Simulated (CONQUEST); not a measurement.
Sn:

```xyz
4
Lattice="4.5726 0.0000 0.0000 0.0000 4.5726 0.0000 0.0000 0.0000 6.4667" Properties=species:S:1:pos:R:3 pbc="T T T"
Sn    0.0000    2.2863    1.6167
Sn    2.2863    0.0000    4.8500
Sn    0.0000    0.0000    3.2333
Sn    2.2863    2.2863    0.0000
```

This isn't the form of Sn at room conditions, which is tetragonal (white tin).

| Quantity | Value |
| --- | --- |
| Program | CONQUEST 1.3 |
| Task | single point |
| Functional | PBE |
| Potentials or basis | PseudoDojo NC PBE, SZ, grid cutoff 120 Ha |
| k mesh | 6 × 6 × 4 |
| Occupations | fermi-dirac, width 0.05 eV |
| Spin | no spin polarisation |

On this cell: pressure 6.1 GPa; largest force zero by symmetry; band gap on the k mesh none (metal or under the smearing width).

The same run follows on a disturbed copy (atoms moved at random, drawn with an rms of 0.05 Å):

```xyz
4
Lattice="4.5726 0.0000 0.0000 0.0000 4.5726 0.0000 0.0000 0.0000 6.4667" Properties=species:S:1:pos:R:3 pbc="T T T"
Sn    0.0812    2.2687    1.6501
Sn    2.3675    4.5550    4.8835
Sn    0.0084    4.5399    3.2452
Sn    2.2948    2.2536    0.0119
```

Task: What changes?

Result: The energy (extrapolated to zero smearing) moves by +15.6 meV/atom; pressure 6.1 GPa; largest force 0.792 eV/Å; band gap on the k mesh 0.22 eV.

Forces on the atoms (eV/Å):
```
Sn  -0.754 -0.169 -0.159
Sn  -0.754 -0.169 -0.159
Sn   0.754  0.179  0.165
Sn   0.754  0.179  0.165
```

Caveats: the atomic basis is small; the basis of atomic orbitals isn't converged, which shifts pressures, moduli and gaps; the run breaks the cell's symmetry a little (some runs); spin-orbit coupling is left out, which moves the levels of the heavy elements (some runs).

A k mesh can miss the band edges.

Of two timed runs behind this (PBE single point), the shorter took 14 s of wall time and the longer 17 s, on one thread of Intel Xeon Platinum 8488C (Sapphire Rapids). Launch command: `Conquest`. The hosts were shared with other jobs.
